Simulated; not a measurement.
# VClO (Pmmn): phonons with PBE

Aim: the phonons of VClO with PBE.

Everything below comes from runs of the program. Logs are shortened: lines on timing, memory, paths and dates and some standing lists are left out, and cuts for length are marked.

### Step 1. Starting point

It takes space group Pmmn (No. 59, orthorhombic). The conventional cell has a = 3.300 Å, b = 3.780 Å, c = 7.910 Å, α = 90.00°, β = 90.00°, γ = 90.00°. Around V (site symmetry mm2) lie 4 O at 1.97 to 2.08 Å. Cl (site symmetry mm2) has 2 V at 2.36 Å as nearest neighbours. O (site symmetry mm2) has 4 V at 1.97 to 2.08 Å as nearest neighbours.

### Step 2. Phonons, PBE, collinear spin, ferromagnetic start

Contents of input.yaml:

```yaml
crystal:
  lattice:
    - [3.3, 0.0, 0.0]
    - [0.0, 3.78, 0.0]
    - [0.0, 0.0, 7.91]
  atoms:
    - { symbol: V, position: [0.5, 0.0, 0.8852], spin: 2.0 }
    - { symbol: V, position: [0.0, 0.5, 0.1148], spin: 2.0 }
    - { symbol: Cl, position: [0.0, 0.0, 0.6721] }
    - { symbol: Cl, position: [0.5, 0.5, 0.3279] }
    - { symbol: O, position: [0.0, 0.0, 0.0458] }
    - { symbol: O, position: [0.5, 0.5, 0.9542] }
hamiltonian:
  xc: pbe
  pseudopotentials: { kind: paw }
magnetization:
  spin_polarized: true
kpoints:
  mp_grid: { grid: [8, 6, 4] }
scf:
  occupations: { method: fermi_dirac, width: 0.05 }
phonons:
  method: dfpt
```

Potentials or basis: built-in PAW.

Started as:

```console
$ dft run input.yaml --threads 2 --pin off --max-ram 5632MiB --backend cpu --events-out ev --progress --plain --runs-dir out
```

Output:

```text
Warning: RAYON_NUM_THREADS=2 ignored (pool sized by the plan → 2); use --threads N
zone centre: on kpoints.mp_grid the ground state, and the responses unless they are solved on pairs of k-points, stand on 60 of the mesh's 192 k-points, reduced under 4 symmetry operations, with k and −k counted as one. Each operation leaves every solved displacement unchanged or reverses it
Engine: dft, aarch64-unknown-linux-gnu
Pseudopotentials: kind: paw
Pseudopotential: V, paw, valence charge 13, recommended cutoff 420 eV (normal), V.paw
Pseudopotential: Cl, paw, valence charge 7, recommended cutoff 420 eV (normal), Cl.paw
Pseudopotential: O, paw, valence charge 6, recommended cutoff 420 eV (normal), O.paw
Functional definition: PBE
  parameter kappa = 0.804
  parameter beta = 0.06672455060314922
  exchange = pbe_x(kappa = kappa, mu = beta*pi^2/3)
  correlation = pbe_c(beta = beta)
Crystal: 6 atoms, lattice volume = 98.669 Å³
Basis set: ecut = 420 eV, 1957 PW (Γ), exchange–correlation on 48×60×108 points (8 copies of the dense FFT grid, shifted against one another)
Bands: 34, of which v1, the nominal top of the filled ones, is band 26 counted from 1 (25 counted from 0)
Symmetry: 8 space group operations
Space group: Pmmn (ITA 59), of the structure as read, at distance tolerance 4.6e-5 Å
Magnetic group: BNS 59.405 (UNI 503), of the structure as read, at distance tolerance 4.6e-5 Å
k-points: 60 of 192
Non-local potential: V, projectors of the file, l = 0: 3, l = 1: 2, l = 2: 3, l = 3: 1
Non-local potential: Cl, projectors of the file, l = 0: 2, l = 1: 2, l = 2: 2
Non-local potential: O, projectors of the file, l = 0: 2, l = 1: 2, l = 2: 1
PAW form: soft (Blöchl's): semilocal exchange-correlation on the pseudo side does not see the compensation charge
PAW one-centre angular grid: V, 590 points (default); XC on 64 Gauss nodes
PAW one-centre angular grid: Cl, 110 points (default); XC on 64 Gauss nodes
PAW one-centre angular grid: O, 110 points (default); XC on 64 Gauss nodes
Initial density: superposition of atomic densities (chi_scale 0.1, normalization cell, long waves kept (reshape's long-wave potential 0.52 eV rms))
Starting moments: Σ|m| = 4 μB on 2 of 6 sites
Initial wavefunctions: pseudopotential atomic-orbital guess
Functional: x = pbe(κ = 0.804, μ = 0.2195149727645171), c = pbe(β = 0.06672455060314922)
SCF 1 converged in 13 iterations: F = -9124.478076 eV  dr2 = 2.15e-8
a single point of the input's cell can leave the moments in the input for a lower state (scf.lower_state_search): this run first made a single point of its cell. This run's own SCFs start from the density of the state that the single point found, with the moments in the input. The single point stayed on the moments in the input.
k-points: 60 of 192 (irreducible under 4 space group operations, time reversal used)
Initial density: read from a saved state, or passed on in memory by an earlier SCF of this step, an earlier step, the calling program or the single point that the run made first
Stability of the state it starts from, as read at its close in the collinear treatment: not read negative (Ritz values of 1 − χ₀K, real part plus size of imaginary part, from 0.75 to 0.84, by its mixing steps under the symmetry group of the SCF that read it); its run was given moments
Starting moments: Σ|m| = 4 μB on 2 of 6 sites; this step starts from the density that it was given
iter 1 solved again at ethr=1.30e-7 eV; its pass at ethr=3.10e-3 eV (dr2=6.75e-5 eV) is discarded
SCF iter   1: F=—  HF=-9124.478083 eV  |F-HF|=—  |Δ(HF+E_count)|=         —  Δρ=2.10e-6 (↑2.10e-6 ↓1.91e-6)  dr2=2.20e-8  dr2_m=2.97e-10  M=4.000 μB ∫|m|=4.168 μB  β_m=0.65  ethr=1.30e-7  ⟨swp⟩=3.8  Hψ=27673  notcnv=0
eigensolver tolerance schedule: the retry pair's looser diagonalisation over-reported the residual by 3073.90 of it (diagonalisation noise at 0.15 of the residual, at the tolerance the schedule requests for it); recorded, not acted on — ethr = c·dr2/N_el stays at c = 1.0e-1
preconditioner: auto → Kerker (q_TF=auto, 2.232 Å⁻¹)  [metal: Δε(μ)=0.018 eV  Ē_g=9.275 eV  σ=0.050 eV  W_gap=0.09  n_scr=16 (ndim 8)  ℏωp=22.4 eV  f_vac=0.119  D(μ)=5.37/eV (n_scr^D=54)]
spin=Collinear: Kerker preconditioning applied to the charge; magnetization (m = ρ↑ − ρ↓) channel mixes plain (no charge-response kernel on spin).
SCF iter   2: F=—  HF=-9124.478076 eV  |F-HF|=—  |Δ(HF+E_count)|=   6.98e-6  Δρ=1.37e-6 (↑1.37e-6 ↓1.19e-6)  dr2=8.49e-9  dr2_m=6.76e-11  M=4.000 μB ∫|m|=4.168 μB  β_m=0.65  ethr=4.22e-11  ⟨swp⟩=2.6  Hψ=7672  notcnv=0
SCF iter   3: F=—  HF=-9124.478076 eV  |F-HF|=—  |Δ(HF+E_count)|=   1.35e-8  Δρ=7.53e-7 (↑7.15e-7 ↓7.53e-7)  dr2=3.33e-9  dr2_m=3.28e-12  M=4.000 μB ∫|m|=4.168 μB  β_m=0.67  ethr=1.63e-11  ⟨swp⟩=2.0  Hψ=5765  notcnv=0
SCF iter   4: F=—  HF=-9124.478076 eV  |F-HF|=—  |Δ(HF+E_count)|=   3.53e-9  Δρ=2.48e-7 (↑2.48e-7 ↓2.00e-7)  dr2=2.83e-10  dr2_m=7.53e-12  M=4.000 μB ∫|m|=4.168 μB  β_m=0.74  ethr=6.41e-12  ⟨swp⟩=2.0  Hψ=5749  notcnv=0
SCF iter   5: F=—  HF=-9124.478076 eV  |F-HF|=—  |Δ(HF+E_count)|=  2.53e-10  Δρ=1.11e-7 (↑1.11e-7 ↓9.72e-8)  dr2=4.93e-11  dr2_m=1.74e-12  M=4.000 μB ∫|m|=4.168 μB  β_m=0.87  ethr=1.00e-12  ⟨swp⟩=2.1  Hψ=5481  notcnv=0
SCF iter   6: F=—  HF=-9124.478076 eV  |F-HF|=—  |Δ(HF+E_count)|=  8.91e-11  Δρ=3.40e-8 (↑3.40e-8 ↓3.05e-8)  dr2=4.04e-12  dr2_m=5.46e-14  M=4.000 μB ∫|m|=4.168 μB  β_m=0.94  ethr=1.00e-12  ⟨swp⟩=1.6  Hψ=4300  notcnv=0
SCF iter   7: F=-9124.478076 eV  HF=-9124.478076 eV  |F-HF|=0.00e0  |Δ(HF+E_count)|=  3.64e-12  Δρ=1.56e-8 (↑1.56e-8 ↓1.24e-8)  dr2=1.86e-12  dr2_m=1.10e-14  M=4.000 μB ∫|m|=4.168 μB  ethr=1.00e-12  ⟨swp⟩=4.0  Hψ=15589  notcnv=0
SCF 2 converged in 7 iterations: F = -9124.478076 eV  dr2 = 1.86e-12
DFPT response loops at Γ: preconditioner auto → Kerker (q_TF=auto, 2.452 Å⁻¹) (partly filled bands, converged f_vac=0.119); β = 1.00, the filter's whole step (`scf.mixing.beta` (0.30) is not read by the response loops under this deck's `scf.mixing.preconditioner`; to damp them name `kerker` or `kerker_dos`, under which they read `scf.mixing.beta`, and type it under 1.00, their step now; both keys bind the ground state too); Broyden in place of MSR1
SCF converged after 7 iterations
Magnetization: 4.0000 μB (28.0000 up, 24.0000 down)
Absolute magnetization: 4.1680 μB (∫|ρ↑−ρ↓|, with the PAW one-centre terms)
Spin contamination: 0.0311 ħ² per cell (⟨S²⟩ above its minimum at these occupations)
Per-site moments (μB) at R_I (Å): [(1.5083500857398593, 0.811481625499087), (1.50835008573986, 0.811481625499087), (-0.005618449237416012, 0.9729945698953251), (-0.005618449237416064, 0.9729945698953252), (-0.01623472722657156, 0.811481625499087), (-0.0162347272265715, 0.811481625499087)]
Free energy (F): -9124.478076 eV
Harris-Foulkes:  -9124.478076 eV  (|F-HF|=0.00e0)
Internal energy: -9124.434078 eV  (E = F + TS)
E sigma→0 (E₀):  -9124.456077 eV
Entropy (-TS):   -0.043998 eV (-7.333 meV/atom)
Fermi energy:    7.560539 eV
--- Per-component energies (eV) ---
  E_band       = -587.842401
  E_kinetic    = 1342.105120
  E_local      = -6493.513646  (includes V_loc(G=0)·N_el)
  E_nonlocal   = 65.043084
  E_hartree    = 2860.183452
  E_xc         = -620.712089
  E_vxc        = -760.363125  (∫ρ·V_xc dr)
  E_paw        = -3861.677341  (= ΣΔE_a)
  E_vpaw       = -461.486556  (= ΣTr[D̂ρ^β])
  E_aug_tail   = 0.005692  (compensation charges beyond the density's cutoff)
  E_ewald      = -2415.868349
  E_smearing   = -0.043998  (= −TS)
  E_closure    = -0.000000  (closes the sum)
  Σ components = -9124.478076   (vs F -9124.478076, Δ=0.00e0)
--- Band table (eV; the first three rows and the last of 120) ---
  k-point 0 ↑: bands = ["-58.0943", "-58.0707", "-32.0678", "-31.9861", "-31.9838", "-31.8936", "-31.8628", "-31.8052", "-12.6676", "-11.4729", "-8.5985", "-8.4424", "0.5581", "0.8619", "1.3969", "1.4094", "3.0307", "3.0422", "3.8173", "3.9342", "3.9495", "4.2696", "4.3047", "4.7151", "6.3863", "6.6979", "6.9439", "7.2477", "8.2564", "8.6116", "9.2440", "9.7754", "9.8076", "9.9708"]
  k-point 1 ↑: bands = ["-58.0943", "-58.0707", "-32.0678", "-31.9861", "-31.9838", "-31.8936", "-31.8628", "-31.8052", "-12.6672", "-11.4729", "-8.6382", "-8.4011", "0.5582", "0.7469", "1.3981", "1.5341", "3.0201", "3.1767", "3.7686", "4.0042", "4.0146", "4.0941", "4.2512", "4.6670", "6.3863", "6.7003", "6.9593", "7.2476", "8.2187", "8.6487", "9.2129", "9.7043", "9.8878", "10.0206"]
  k-point 2 ↑: bands = ["-58.0943", "-58.0707", "-32.0678", "-31.9861", "-31.9838", "-31.8936", "-31.8628", "-31.8052", "-12.6667", "-11.4729", "-8.6673", "-8.3705", "0.5580", "0.6619", "1.3991", "1.6248", "2.9993", "3.4890", "3.7228", "3.7383", "4.0635", "4.0880", "4.2248", "4.6088", "6.3864", "6.7022", "6.9740", "7.2475", "8.1866", "8.6802", "9.1902", "9.6717", "9.9295", "10.0578"]
  k-point 59 ↓: bands = ["-56.1627", "-56.1627", "-30.3794", "-30.3794", "-29.9785", "-29.9785", "-29.8923", "-29.8923", "-11.5725", "-11.5725", "-8.0243", "-8.0243", "0.2066", "0.2066", "2.1313", "2.1313", "2.6588", "2.6588", "2.6668", "2.6668", "3.3751", "3.3751", "3.9671", "3.9671", "8.7105", "8.7105", "9.5895", "9.5895", "10.0429", "10.0429", "10.5823", "10.5823", "11.2216", "11.2216"]
--- Phonons (Γ-DFPT): 9 representative perturbations + reference, on 60 of 192 k-points (Σ response iterations 30) ---
  k mesh reduced under 4 symmetry operations, with k and −k counted as one. Each operation leaves every solved displacement unchanged or reverses it
  ASR residual: 4.931e-4 → 0.000e0 eV/Å²; symmetrization residual: 3.328e-5 eV/Å²
  ASR residual per site (eV/Å²): 4.93e-4 4.93e-4 7.59e-5 7.59e-5 3.90e-5 3.90e-5
  Γ frequencies (cm⁻¹): 0.00 0.00 0.00 20.94 93.79 100.23 110.39 150.44 236.89 251.98 256.68 307.09 310.22 313.33 356.45 384.63 392.91 542.82
  non-analytic LO–TO correction: not included (Born effective charges unavailable; polar crystals: no LO–TO splitting at Γ)
```

It took 3.8 min on 2 threads of Arm Neoverse V1, shared host; peak memory 1.3 GiB.

Results:

* Free energy: -9124.4781 eV
* Band gap on the k mesh: none (metal or under the smearing width)
* Net moment: 4.00 μB per cell
* Absolute moment: 4.17 μB per cell
* Site moments: V +1.51; Cl -0.01; O -0.02 μB
* Highest phonon frequency at Γ: 543 cm⁻¹

Levels at points of the mesh, in eV from the Fermi level:
Spin up:
| k point | band 25 | band 26 | band 27 | band 28 | band 29 | band 30 | band 31 | band 32 |
| --- | --- | --- | --- | --- | --- | --- | --- | --- |
| (0.00, 0.00, 0.00) | -1.17 | -0.86 | -0.62 | -0.31 | 0.70 | 1.05 | 1.68 | 2.21 |
| (0.00, 0.00, -0.50) | -1.17 | -0.86 | -0.59 | -0.31 | 0.63 | 1.12 | 1.63 | 2.11 |
| (0.00, -0.50, 0.00) | -0.95 | -0.95 | 0.04 | 0.04 | 0.32 | 0.32 | 2.43 | 2.43 |
| (0.00, -0.50, -0.50) | -0.97 | -0.97 | 0.04 | 0.04 | 0.26 | 0.26 | 2.33 | 2.33 |
| (-0.50, 0.00, 0.00) | -0.32 | -0.32 | -0.24 | -0.24 | 0.40 | 0.40 | 1.77 | 1.77 |
| (-0.50, 0.00, -0.50) | -0.33 | -0.33 | -0.25 | -0.25 | 0.41 | 0.41 | 1.68 | 1.68 |
| (-0.50, -0.50, 0.00) | -0.37 | -0.37 | -0.29 | -0.29 | 0.32 | 0.32 | 2.16 | 2.16 |
| (-0.50, -0.50, -0.50) | -0.38 | -0.38 | -0.27 | -0.27 | 0.27 | 0.27 | 2.14 | 2.14 |
Spin down:
| k point | band 20 | band 21 | band 22 | band 23 | band 24 | band 25 | band 26 | band 27 | band 28 | band 29 |
| --- | --- | --- | --- | --- | --- | --- | --- | --- | --- | --- |
| (0.00, 0.00, 0.00) | -3.53 | -3.51 | -3.23 | -3.15 | -2.84 | 1.00 | 1.30 | 1.52 | 2.02 | 2.20 |
| (0.00, 0.00, -0.50) | -3.62 | -3.47 | -3.36 | -3.22 | -2.95 | 1.00 | 1.37 | 1.48 | 2.02 | 2.14 |
| (0.00, -0.50, 0.00) | -4.18 | -3.64 | -3.64 | -3.28 | -3.28 | 1.16 | 1.16 | 1.89 | 1.89 | 2.02 |
| (0.00, -0.50, -0.50) | -4.91 | -3.28 | -3.28 | -3.05 | -3.05 | 1.15 | 1.15 | 1.84 | 1.84 | 2.01 |
| (-0.50, 0.00, 0.00) | -4.28 | -3.93 | -3.93 | -2.98 | -2.98 | 1.60 | 1.60 | 1.91 | 1.91 | 2.12 |
| (-0.50, 0.00, -0.50) | -4.29 | -3.96 | -3.96 | -2.98 | -2.98 | 1.61 | 1.61 | 1.90 | 1.90 | 2.13 |
| (-0.50, -0.50, 0.00) | -4.80 | -4.13 | -4.13 | -3.70 | -3.70 | 1.17 | 1.17 | 2.02 | 2.02 | 2.52 |
| (-0.50, -0.50, -0.50) | -4.89 | -4.19 | -4.19 | -3.59 | -3.59 | 1.15 | 1.15 | 2.03 | 2.03 | 2.48 |

Phonon frequencies in cm⁻¹ (negative: imaginary):
```csv
q point,frequencies
"(0.000, 0.000, 0.000)",0 0 0 21 94 100 110 150 237 252 257 307 310 313 356 385 393 543
```

Caveat: semilocal functionals often make such compounds metallic where correlation or magnetic order opens a gap, which also shifts bond lengths. With open d or f shells a metallic result of PBE can be an artefact of self-interaction; +U or a hybrid may open a gap.
